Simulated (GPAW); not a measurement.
The system is MnSe.

```
CELL_PARAMETERS angstrom
0.00000 5.46858 5.46858
2.73429 0.00000 2.73429
2.73429 2.73429 0.00000
ATOMIC_POSITIONS crystal
Se 0.25000 0.50000 0.50000
Se 0.75000 0.50000 0.50000
Mn 0.00000 0.00000 0.00000
Mn 0.50000 0.00000 0.00000
```

The cell is a database's computed one.

Alike in all runs: program GPAW 26.7.0; functional PBEsol; potentials or basis PAW data sets generated in the run's folder for this functional; cutoff 600 eV; basis pw; k mesh 8 × 8 × 8; occupations fermi-dirac, width 0.05 eV.

Starts and where they ended:

| start | free energy over the lowest (meV/atom) | net moment (μB) | site or absolute moments (μB) | gap |
| --- | --- | --- | --- | --- |
| collinear spin, ferromagnetic start of up to 4 μB | 50.7 | 9.37 | Se +0.06; Mn +4.14 | none (metal or under the smearing width) |
| collinear spin, antiferromagnetic start of up to 4 μB | 0.0 | 0.00 | Se -0.00; Mn +4.09, -4.09 | 0.62 eV |
| no spin polarisation | 1158.8 | - | - | none (metal or under the smearing width) |

The spin-polarised runs without a constraint all converged, yet they end up to 51 meV/atom apart: a converged run can sit in a state that isn't the lowest. Allowing spin polarisation gains 1159 meV/atom. A still lower state may exist.

Caveats: semilocal functionals often make such compounds metallic where correlation or magnetic order opens a gap, which also shifts bond lengths (some runs).

Cost: 3 timed runs behind this (PBEsol single point; inputs of 4 atoms) needed 5.2 to 8.8 min of wall time each, on one thread of AMD EPYC 7R43 (Zen 3). The hosts were shared with other jobs, which can slow a run.
